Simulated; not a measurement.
## MnAu (Pm-3m): U = 2 eV on Mn d

Theory: DFT, PBE+U, all-electron LAPW, scalar-relativistic.

Command: `dft run input.yaml --threads 1 --pin off --max-ram 3072MiB --backend cpu --events-out ev --progress --plain --runs-dir out`

```yaml
crystal:
  lattice:
    - [3.20775807, 0.0, 0.0]
    - [0.0, 3.20775807, 0.0]
    - [0.0, 0.0, 3.20775807]
  atoms:
    - { symbol: Mn, position: [0.5, 0.5, 0.5], spin: 4.0 }
    - { symbol: Au, position: [0.0, 0.0, 0.0] }
magnetization:
  spin_polarized: true
kpoints:
  mp_grid: { grid: [9, 9, 9] }
scf:
  occupations: { method: fermi_dirac, width: 0.03 }
hamiltonian:
  xc: pbe
  pseudopotentials: { kind: all_electron, lapw: { basis_error: 0.001 } }
  hubbard: { sites: [{ species: Mn, l: d, u_eff: 2 }] }
output:
  forces: true
  stress: true
  eigenvalues: true
  hubbard: { sites: [{ species: Mn, l: d }, { species: Au, l: d }] }
  populations: true
```

Log:

```
Mn: projections on atomic orbitals take those of the free atom 1s2 2s2 2p6 3s2 3p6 3d5 4s2, of charge +0.00 (hamiltonian.pseudopotentials.projection_atoms)
Au: projections on atomic orbitals take those of the free atom 1s2 2s2 2p6 3s2 3p6 3d10 4s2 4p6 4d10 4f14 5s2 5p6 5d10 6s1, of charge +0.00 (hamiltonian.pseudopotentials.projection_atoms)
LAPW: plane waves up to 8.131 Å⁻¹, error target 1.0e-3 eV per atom; small_component_spin mean_spin; Mn in spheres of 1.345 Å, 15 of its electrons in bands, Dirac shells []; Au in spheres of 1.433 Å, 43 of its electrons in bands, Dirac shells [] (how accurate: hamiltonian.pseudopotentials.lapw.basis_error, Limitations)
Engine: dft
Pseudopotentials: kind: all_electron
Pseudopotential: Mn, LAPW, valence charge 15, lapw/all_electron/scalar/gaussian/Mn, Koelling and Harmon's equation, gaussian nucleus
Pseudopotential: Au, LAPW, valence charge 43, lapw/all_electron/scalar/gaussian/Au, Koelling and Harmon's equation, gaussian nucleus
Functional definition: PBE
  parameter kappa = 0.804
  parameter beta = 0.06672455060314922
  exchange = pbe_x(kappa = kappa, mu = beta*pi^2/3)
  correlation = pbe_c(beta = beta)
Crystal: 2 atoms, lattice volume = 33.007 Å³
Basis set: ecut = 251.90268031067492 eV, 305 PW (Γ), exchange–correlation at level 2
Bands: 38, of which v1, the nominal top of the filled ones, is band 29 counted from 1 (28 counted from 0)
Symmetry: 48 space group operations
Space group: Pm-3m (ITA 221), of the structure as read, at distance tolerance 3.2e-5 Å
Magnetic group: BNS 221.92 (UNI 1594), of the structure as read, at distance tolerance 3.2e-5 Å
k-points: 35 of 729
Non-local potential: Mn, projectors of the file, none
Non-local potential: Au, projectors of the file, none
Initial density: superposition of atomic densities (chi_scale 0.1, normalization cell, long waves kept (reshape's long-wave potential 0.00 eV rms))
Starting moments: Σ|m| = 4 μB on 1 of 2 sites
Initial wavefunctions: plane waves of lowest kinetic energy (no species holds an atomic orbital)
Functional: x = pbe(κ = 0.804, μ = 0.2195149727645171), c = pbe(β = 0.06672455060314922)
iter 1 solved again at ethr=2.69e-3 eV; its pass at ethr=1.00e-1 eV (dr2=1.56e0 eV) is discarded
SCF iter   1: F=—  HF=-548753.374836 eV  |F-HF|=—  |Δ(HF+E_count)|=         —  Δρ=2.80e-2 (↑2.61e-2 ↓2.80e-2)  dr2=1.56e0  dr2_m=1.26e-2  M=4.223 μB ∫|m|=4.267 μB  β_m=1.00  ethr=2.69e-3  ⟨swp⟩=2.0  Hψ=16892  notcnv=0
preconditioner: auto → Resta (q_TF=auto, 2.997 Å⁻¹)  ε∞=6.6  [insulator: Δε(μ)=0.072 eV  Ē_g=11.609 eV  σ=0.030 eV  W_gap=0.50  n_scr=18 (ndim 8)  ℏωp=27.4 eV  f_vac=0.000  D(μ)=1.38/eV (n_scr^D=6)  ε∞_Penn≈6.6]
spin=Collinear: Resta preconditioning applied to the charge; magnetization (m = ρ↑ − ρ↓) channel mixes plain (no charge-response kernel on spin).
[...]
the basis was enlarged: its passes take 423.9 KiB over the memory plan, 2 of 2 planned eigensolver slots
[...]
  E_atoms      = -548740.399600  (free atoms, spherical and without spin; not in F)
  Σ components = -548752.378597   (vs F -548752.378597, Δ=0.00e0)
  Basis errors (estimates in eV, not in F): energy 2.9e-4 per atom: plane waves 2.4e-4 (1.2e-4 summed), levels above the bands 1.8e-198, relativity 3.3e-8, radial functions 5.3e-5, core shells 1.7e-8; eigenvalues (radial functions only) 2.7e-6; not estimated: angular momenta, meshes, grids; target (lapw.basis_error) 1.0e-3; muffin-tin radii Mn 1.345 Å, Au 1.433 Å
--- Forces (eV/Å), atoms counted from 1 ---
  atom   1  Mn    -0.00000000     0.00000000    -0.00000000
  atom   2  Au    -0.00000000     0.00000000     0.00000000
  max |Σ_I F_I| component: 5.65e-30 eV/Å
--- Stress (GPa, compression-positive) ---
        5.797870       0.000000       0.000000
        0.000000       5.797870       0.000000
        0.000000       0.000000       5.797870
  P = ⅓ Tr σ = 5.7979 GPa (57.979 kbar)
--- Band table (eV; the first three rows and the last of 70) ---
  k-point 0 ↑: bands = ["-303.2358", "-303.2358", "-303.2358", "-303.2186", "-303.2186", "-85.9563", "-61.8554", "-58.9909", "-58.9785", "-58.9785", "-58.9785", "-58.9687", "-58.9687", "-58.9687", "-37.3692", "-37.3692", "-37.3692", "-30.5806", "-30.5806", "-30.5806", "10.6370", "13.3501", "13.3501", "15.2404", "15.2404", "15.2404", "16.6399", "16.6399", "17.5601", "17.5601", "17.5601", "26.0490", …
  k-point 1 ↑: bands = ["-303.2358", "-303.2358", "-303.2358", "-303.2186", "-303.2186", "-85.9562", "-61.8552", "-58.9909", "-58.9785", "-58.9785", "-58.9785", "-58.9687", "-58.9687", "-58.9687", "-37.3729", "-37.3690", "-37.3690", "-30.5835", "-30.5805", "-30.5805", "10.8511", "13.4365", "13.4637", "15.2387", "15.2387", "15.3043", "16.5383", "16.6792", "17.3622", "17.3622", "17.4845", "24.7352", …
  k-point 2 ↑: bands = ["-303.2358", "-303.2358", "-303.2358", "-303.2186", "-303.2186", "-85.9560", "-61.8549", "-58.9909", "-58.9785", "-58.9785", "-58.9785", "-58.9688", "-58.9687", "-58.9687", "-37.3820", "-37.3683", "-37.3683", "-30.5911", "-30.5804", "-30.5804", "11.4602", "13.6862", "13.7662", "15.2476", "15.2476", "15.4899", "16.2490", "16.7900", "16.8966", "16.8966", "17.2691", "22.4148", …
  k-point 34 ↓: bands = ["-303.2232", "-303.2232", "-303.2232", "-303.2067", "-303.2067", "-85.8647", "-58.9718", "-58.9600", "-58.9600", "-58.9600", "-58.9509", "-58.9509", "-58.9509", "-57.2699", "-37.2904", "-37.2902", "-37.2902", "-26.1085", "-26.1085", "-26.1083", "14.3143", "14.3785", "14.3785", "16.9018", "16.9018", "18.8157", "19.4979", "19.4979", "22.9316", "22.9316", "23.4924", "25.6174" …
Occupation matrices written to <dir>
--- Löwdin populations: 2 sites ---
  site symbol       q [e]    m [muB]
     0     Mn     24.4770     4.4221
     1     Au     79.0097     0.0503
  spilling = 0.004936 (of n_electrons = 104.000000)
--- Occupation matrices: 2 shells (run DFT+U table (ortho-atomic); ε = 3.54e-3) ---
  Mn0 d_3D: site group Oh (m-3m)
  Mn0 d_3D up     Tr n = 4.9244  λ = 0.979 0.979 0.979 0.994 0.994  [3× xz 0.33 (T2g 1.00) T2g(1.00) | 2× z2 0.50 (Eg 1.00) Eg(1.00)]
  Mn0 d_3D dn     Tr n = 0.5379  λ = 0.054 0.054 0.143 0.143 0.143  [2× z2 0.50 (Eg 1.00) Eg(1.00) | 3× xz 0.33 (T2g 1.00) T2g(1.00)]
  Au1 d_5D: site group Oh (m-3m)
  Au1 d_5D up     Tr n = 4.9142  λ = 0.978 0.978 0.978 0.990 0.990  [3× xz 0.33 (T2g 1.00) T2g(1.00) | 2× z2 0.50 (Eg 1.00) Eg(1.00)]
  Au1 d_5D dn     Tr n = 4.7919  λ = 0.953 0.953 0.953 0.967 0.967  [3× xz 0.33 (T2g 1.00) T2g(1.00) | 2× z2 0.50 (Eg 1.00) Eg(1.00)]
  Tr n, λ and their labels are of the run-group-symmetrised matrices; stabiliser: 48 of 96 elements of G0×{1,Θ} (closed), max defect 3.3e-15 at τ = 7.5e-4
```

occupations.tsv:

```
# site	symbol	l	channel	k	occupation	cluster	real_ylm_label	real_ylm_weight	cubic_label	cubic_weight	pseudocubic_irrep	site_irrep	w_site_irrep	cell_site_irrep	w_cell_site_irrep
# projection_atom_Mn: 1s2 2s2 2p6 3s2 3p6 3d5 4s2
# projection_atom_Au: 1s2 2s2 2p6 3s2 3p6 3d10 4s2 4p6 4d10 4f14 5s2 5p6 5d10 6s1
# site_irrep/w_site_irrep = the cluster's dominant irrep under the shell's site group (Mulliken, in the setting of the per-shell frame z, x; double-valued rows on a spinor block under rep=spin_orbital) and its weight, the cluster's purity; - without a site group
# cell_site_irrep/w_cell_site_irrep = the same under the site's group on the run's cell, the crystal's operations that keep its lattice, with its own per-shell comment where it differs; - as there, and where that group is no smaller or either group is refused
# basis = run DFT+U table (ortho-atomic)
# labels = run-group-symmetrised matrices
# epsilon = 0.0035399 provisional = false under_converged = false
# stabiliser = 48/96 closed max_defect = 3.2934e-15 tolerance = 0.00075093
# site 0 Mn l=2_3D: orbit=0, site group Oh (m-3m), |G|=48, z=[0.000000, 0.000000, 1.000000], x=[1.000000, 0.000000, 0.000000], rep=spin
0	Mn	2_3D	up	0	0.978724	0	xz	0.3333	xz	0.3333	T2g	T2g	1.0000	-	-
0	Mn	2_3D	up	1	0.978724	0	xz	0.3333	xz	0.3333	T2g	T2g	1.0000	-	-
0	Mn	2_3D	up	2	0.978724	0	xz	0.3333	xz	0.3333	T2g	T2g	1.0000	-	-
0	Mn	2_3D	up	3	0.994090	1	z2	0.5000	z2	0.5000	Eg	Eg	1.0000	-	-
0	Mn	2_3D	up	4	0.994090	1	z2	0.5000	z2	0.5000	Eg	Eg	1.0000	-	-
# Tr n = 4.924351
0	Mn	2_3D	dn	0	0.053946	0	z2	0.5000	z2	0.5000	Eg	Eg	1.0000	-	-
0	Mn	2_3D	dn	1	0.053946	0	z2	0.5000	z2	0.5000	Eg	Eg	1.0000	-	-
0	Mn	2_3D	dn	2	0.143336	1	xz	0.3333	xz	0.3333	T2g	T2g	1.0000	-	-
0	Mn	2_3D	dn	3	0.143336	1	xz	0.3333	xz	0.3333	T2g	T2g	1.0000	-	-
0	Mn	2_3D	dn	4	0.143336	1	xz	0.3333	xz	0.3333	T2g	T2g	1.0000	-	-
# Tr n = 0.537900
# site 1 Au l=2_5D: orbit=1, site group Oh (m-3m), |G|=48, z=[0.000000, 0.000000, 1.000000], x=[1.000000, 0.000000, 0.000000], rep=spin
1	Au	2_5D	up	0	0.978155	0	xz	0.3333	xz	0.3333	T2g	T2g	1.0000	-	-
1	Au	2_5D	up	1	0.978155	0	xz	0.3333	xz	0.3333	T2g	T2g	1.0000	-	-
1	Au	2_5D	up	2	0.978155	0	xz	0.3333	xz	0.3333	T2g	T2g	1.0000	-	-
1	Au	2_5D	up	3	0.989849	1	z2	0.5000	z2	0.5000	Eg	Eg	1.0000	-	-
1	Au	2_5D	up	4	0.989849	1	z2	0.5000	z2	0.5000	Eg	Eg	1.0000	-	-
# Tr n = 4.914163
1	Au	2_5D	dn	0	0.952642	0	xz	0.3333	xz	0.3333	T2g	T2g	1.0000	-	-
1	Au	2_5D	dn	1	0.952642	0	xz	0.3333	xz	0.3333	T2g	T2g	1.0000	-	-
1	Au	2_5D	dn	2	0.952642	0	xz	0.3333	xz	0.3333	T2g	T2g	1.0000	-	-
1	Au	2_5D	dn	3	0.966998	1	z2	0.5000	z2	0.5000	Eg	Eg	1.0000	-	-
1	Au	2_5D	dn	4	0.966998	1	z2	0.5000	z2	0.5000	Eg	Eg	1.0000	-	-
# Tr n = 4.791922
```

populations.tsv:

```
# site	symbol	l	j	q_up	q_dn
# orbitals = lowdin
# n_electrons = 104.000000
# spilling = 0.004936
# projection_atom_Mn: 1s2 2s2 2p6 3s2 3p6 3d5 4s2
# projection_atom_Au: 1s2 2s2 2p6 3s2 3p6 3d10 4s2 4p6 4d10 4f14 5s2 5p6 5d10 6s1
0	Mn	0_1S	-	0.999997	0.999998
0	Mn	0_2S	-	0.999856	0.999874
0	Mn	0_3S	-	0.996188	0.996762
0	Mn	0_4S	-	0.529437	0.493381
0	Mn	1_2P	-	2.999997	2.999997
0	Mn	1_3P	-	2.999720	2.999527
0	Mn	2_3D	-	4.924351	0.537900
1	Au	0_1S	-	1.000000	1.000000
1	Au	0_2S	-	0.999997	0.999997
1	Au	0_3S	-	0.999965	0.999960
1	Au	0_4S	-	0.999659	0.999613
1	Au	0_5S	-	0.995259	0.994604
1	Au	0_6S	-	0.621899	0.695535
1	Au	1_2P	-	3.000000	3.000000
1	Au	1_3P	-	3.000000	3.000000
1	Au	1_4P	-	2.999991	2.999983
1	Au	1_5P	-	2.999072	2.998092
1	Au	2_3D	-	5.000000	5.000000
1	Au	2_4D	-	4.999998	4.999996
1	Au	2_5D	-	4.914163	4.791922
1	Au	3_4F	-	6.999998	6.999995
```

Site moments (μB): Mn1 4.30, Au2 0.07. Cell moment 4.44 μB.

The magnetic group in the log treats spin as a scalar label, without spin–orbit coupling.

Spin–orbit coupling is left out although heavy atoms are present. These are results for the start and cell typed. The real compound can order otherwise, in a larger cell, or not at all, since semilocal functionals at zero temperature often overstate magnetism.

It took 37 s on 1 thread of Arm Neoverse V1, on a shared host, peak memory 0.48 GiB.
